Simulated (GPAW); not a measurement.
ZnO (zincite):

```
Zn O
1.0
     3.24931    0.00000    0.00000
    -1.62465    2.81398    0.00000
     0.00000    0.00000    5.20571
Zn O
2 2
Direct
  0.66667 0.33333 0.00000
  0.33333 0.66667 0.50000
  0.33333 0.66667 0.87901
  0.66667 0.33333 0.37901
```

| Quantity | Value |
| --- | --- |
| Program | GPAW 26.7.0 |
| Task | relaxation of cell and atoms |
| Functional | PBEsol |
| Dispersion | D4 |
| Potentials or basis | PAW data sets generated in the run's folder for this functional |
| Cutoff | 800 eV |
| Basis | pw |
| k mesh | 6 × 6 × 3 |
| Occupations | fermi-dirac, width 0.05 eV |
| Spin | no spin polarisation |

At the start: pressure -3.4 GPa; volume 11.90 Å³/atom.

Question: How do energy, volume and symmetry change on relaxing?

Answer: Over 28 steps the energy falls by 3.3 meV/atom and the volume is 11.61 Å³/atom (-2.4 %); space group P6_3mc (No. 186, to 0.05 Å).

Step by step:
| step | energy change (eV) | largest force (eV/Å) | pressure (GPa) | volume (Å³) |
| --- | --- | --- | --- | --- |
| 1 | 0.0000 | 0.0640 | -3.45 | 47.60 |
| 2 | -0.0021 | 0.0540 | -3.19 | 47.51 |
| 3 | -0.0055 | 0.0343 | -2.69 | 47.33 |
| 4 | -0.0092 | 0.0093 | -1.97 | 47.09 |
| 5 | -0.0118 | 0.0180 | -1.07 | 46.79 |
| 6 | -0.0126 | 0.0387 | -0.06 | 46.47 |
| 7 | -0.0126 | 0.0372 | -0.06 | 46.47 |
| 8 | -0.0127 | 0.0346 | -0.05 | 46.47 |
| 9 | -0.0127 | 0.0308 | -0.05 | 46.47 |
| 10 | -0.0127 | 0.0259 | -0.05 | 46.47 |
| 11 | -0.0128 | 0.0203 | -0.04 | 46.46 |
| 12 | -0.0128 | 0.0140 | -0.04 | 46.46 |
| 13 | -0.0128 | 0.0076 | -0.03 | 46.46 |
| 14 | -0.0128 | 0.0005 | -0.02 | 46.46 |
| 15 | -0.0128 | 0.0070 | -0.01 | 46.45 |
| 16 | -0.0128 | 0.0060 | -0.01 | 46.45 |
| 17 | -0.0131 | 0.0057 | -0.01 | 46.45 |
| 18 | -0.0131 | 0.0052 | -0.01 | 46.45 |
| 19 | -0.0131 | 0.0047 | -0.01 | 46.45 |
| 20 | -0.0131 | 0.0040 | -0.01 | 46.45 |
| 21 | -0.0131 | 0.0032 | 0.00 | 46.45 |
| 22 | -0.0131 | 0.0023 | 0.00 | 46.45 |
| 23 | -0.0131 | 0.0013 | 0.00 | 46.45 |
| 24 | -0.0131 | 0.0001 | 0.00 | 46.45 |
| 25 | -0.0131 | 0.0014 | 0.00 | 46.45 |
| 26 | -0.0131 | 0.0029 | 0.00 | 46.45 |
| 27 | -0.0131 | 0.0044 | 0.00 | 46.45 |
| 28 | -0.0131 | 0.0058 | 0.00 | 46.45 |

Final structure:
```yaml
crystal:
  lattice:
    - [3.21845, 0.00000, 0.00000]
    - [-1.60923, 2.78726, 0.00000]
    - [0.00000, 0.00000, 5.17822]
  atoms:
    - { symbol: Zn, position: [0.66667, 0.33333, 0.99950] }
    - { symbol: Zn, position: [0.33333, 0.66667, 0.49949] }
    - { symbol: O, position: [0.33333, 0.66667, 0.87951] }
    - { symbol: O, position: [0.66667, 0.33333, 0.37951] }
```

Caveat: the k mesh is coarse; the real-space grid changes only in steps as the cell moves.

The PBEsol+D4 cell relaxation behind this (4 atoms in its input) took 5.8 min of wall time on one thread of AMD EPYC 9R45 (Zen 5). The host was shared with other jobs.
